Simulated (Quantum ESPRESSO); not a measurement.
HfS2: equation of state with PBE

The system is HfS2.

```
CELL_PARAMETERS angstrom
3.63966 0.00000 0.00000
-1.81983 3.15204 0.00000
0.00000 0.00000 6.05556
ATOMIC_POSITIONS crystal
Hf 0.00000 0.00000 0.00000
S 0.33333 0.66667 0.23605
S 0.66667 0.33333 0.76395
```

The cell is a database's computed one.

| Quantity | Value |
| --- | --- |
| Program | Quantum ESPRESSO 7.5 |
| Task | equation of state |
| Functional | PBE |
| Potentials or basis | SSSP 1.3 efficiency PBE |
| Cutoff | 816 eV |
| Density cutoff | 5987 eV |
| k mesh | 8 × 8 × 5 |
| Occupations | fermi-dirac, width 0.05 eV |
| Spin | no spin polarisation |
| Mixing beta | 0.5 |
| Most SCF iterations | 120 |
| SCF threshold | 6e-10 Ry |

| Property | Result |
| --- | --- |
| Equilibrium volume | 23.59 Å³/atom |
| Bulk modulus at fixed shape and positions | 91 GPa |
| Pressure derivative of the bulk modulus | 4.0 |

Energy against volume, from the lowest point:
| volume (Å³/atom) | energy (meV/atom) |
| --- | --- |
| 21.768 | 45.78 |
| 22.231 | 24.56 |
| 22.694 | 10.29 |
| 23.157 | 2.30 |
| 23.620 | 0.00 |
| 24.084 | 2.85 |
| 24.547 | 10.37 |

All runs of the series together: 8.3 min on 1 thread of Arm Neoverse V1 (shared host).

Caveat: the cell was scaled at fixed shape and fractional positions, which overstates the stiffness of a crystal with free parameters, most of all of layers and chains; this functional lacks dispersion, which binds the layers, so the pressure and a relaxed spacing across them are unreliable. The run has no spin-orbit coupling, so splittings on Hf are missing.
